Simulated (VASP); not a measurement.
# From VASP inputs to the unnamed code: AgI (strained database structure)

INCAR

```
ISMEAR = -1
LASPH = .TRUE.
IBRION = -1
NBANDS = 26
NELM = 120
NSW = 0
PREC = Accurate
LWAVE = .FALSE.
ISIF = 2
EDIFF = 1E-7
GGA = PE
ENCUT = 520
SIGMA = 0.02
LCHARG = .FALSE.
LREAL = .FALSE.
```

KPOINTS

```
KPOINTS created by Atomic Simulation Environment
0
Gamma
6 6 4
0 0 0
```

KPOINTS_OPT

```
special points
6
Reciprocal
0.0000000000 0.0000000000 0.0000000000 1
0.0000000000 0.5000000000 0.0000000000 1
0.5000000000 0.5000000000 0.0000000000 1
0.0000000000 0.0000000000 0.5000000000 1
0.0000000000 0.5000000000 0.5000000000 1
0.5000000000 0.5000000000 0.5000000000 1
```

POSCAR

```
Ag I
 1.0000000000000000
     4.4471928402999996    0.0000000000000000    0.0000000000000000
     0.0000000000000000    4.3953279702000003    0.0000000000000000
     0.0000000000000000    0.0000000000000000    6.4313930471000003
 Ag  I
   2   2
Cartesian
  0.0000000000000000  0.0000000000000000  0.0175006125549836
  2.2235964201499994  2.1976639850999997 -0.0175006125549836
 -0.0000000000000000  2.1976639850999997  4.5687752877071208
  2.2235964201499994  0.0000000000000000  1.8626177593928788
```

VASP ran with the recommended PBE PAW datasets (36 valence electrons in the cell).

**Question.** Translate these files to an unnamed-code input.

**Answer.** 

```yaml
crystal:
  lattice:
    - [4.4471928403, 0.0, 0.0]
    - [0.0, 4.3953279702, 0.0]
    - [0.0, 0.0, 6.4313930471]
  atoms:
    - { symbol: Ag, position: [0.0, 0.0, 0.0027211232] }
    - { symbol: Ag, position: [0.5, 0.5, -0.0027211232] }
    - { symbol: I, position: [0.0, 0.5, 0.7103865763] }
    - { symbol: I, position: [0.5, 0.0, 0.2896134237] }
kpoints:
  mp_grid: { grid: [6, 6, 4] }
  band_path:
    path:
      - [0.0, 0.0, 0.0]
      - [0.0, 0.5, 0.0]
      - [0.5, 0.5, 0.0]
      - [0.0, 0.0, 0.5]
      - [0.0, 0.5, 0.5]
      - [0.5, 0.5, 0.5]
    npoints: 1
hamiltonian:
  xc: pbe
scf:
  occupations: { method: fermi_dirac, width: 0.02 }
  n_extra_bands: 5
output:
  forces: true
  stress: true
  eigenvalues: true
  write_density: true
  write_potential: true
  elf: true
  volumetric_format: npy
```

Other inputs would serve too.

|  | VASP | unnamed code |
| --- | --- | --- |
| gap between bands v and c | 1.35 eV | 1.36 eV |
| least direct gap | 1.35 eV | 1.36 eV |
| pressure | 1.5 GPa | 1.5 GPa |
| largest force | 0.04 eV/Å | 0.05 eV/Å |

The two codes use different PAW datasets and cutoffs. VASP's cell holds 36 valence electrons and the unnamed code's 72. The unnamed code's stress includes a Pulay correction; VASP's doesn't.

The PBE single point behind this (4 atoms in its input) took 2 min on one MPI rank of Intel Xeon Platinum 8488C. Launch command: `mpirun -np 1 vasp_std`. The host was shared, so the time is rough.
